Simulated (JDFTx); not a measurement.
**SiC (Moissanite 3C) under changes of volume**

One of the cells (10.346 Å³/atom); the others are scaled copies at fixed shape and fractional positions:

```xyz
2
Lattice="0.0000 2.1790 2.1790 2.1790 0.0000 2.1790 2.1790 2.1790 0.0000" Properties=species:S:1:pos:R:3 pbc="T T T"
Si    0.0000    0.0000    0.0000
C     3.2685    3.2685    3.2685
```

```yaml
Program: JDFTx 1.7.0 (patched build)
Functional: r2SCAN
Potentials_or_basis: SG15-PBE-1.2 with smoothed tails
Cutoff: 1361 eV
Density_cutoff: 10885 eV
k_mesh: 10 × 10 × 10
Occupations: fermi-dirac, width 0.05 eV
Spin: no spin polarisation
```

```csv
volume (Å³/atom),energy over the lowest point (meV/atom),pressure (GPa),gap on the mesh (eV)
9.725,33.54,16.8,1.69
9.932,15.57,11.1,1.70
10.139,4.56,5.9,1.71
10.346,0.00,1.2,1.72
10.553,1.23,-3.1,1.73
10.760,?,?,?
10.967,18.95,-10.5,1.75
```

Task: What does the run at 10.760 Å³/atom give?

Result: Energy over the lowest point 7.71 meV/atom; pressure -7.0 GPa; gap on the mesh 1.74 eV.

Worked out: A Birch-Murnaghan fit of order 3 (a polynomial in V^(-2/3)) to the other rows has its minimum at 10.40 Å³/atom with B0 = V·E''(V) = 219 GPa and B' = 3.9. It gives 7.70 meV/atom at 10.760 Å³/atom, against the run's 7.71, and -dE/dV = -6.9 GPa, against -7.0. A straight line through the other rows of the gap, of slope 0.499 eV per unit of ln V, gives 1.74 eV, against the run's 1.74.

Energies are extrapolated to zero smearing.

Caveats: the potentials were made for another functional, which shifts forces and pressure.

A mesh can miss the band edges.

Cost: 7 timed runs behind this (r2SCAN equation of state; inputs of 2 atoms) took 2.5 to 2.6 min of wall time each (median 2.6 min), on one thread of Arm Neoverse V2. Launch command: `jdftx -c 1 -i SiC.in -o SiC.out`. The hosts were shared with other jobs.
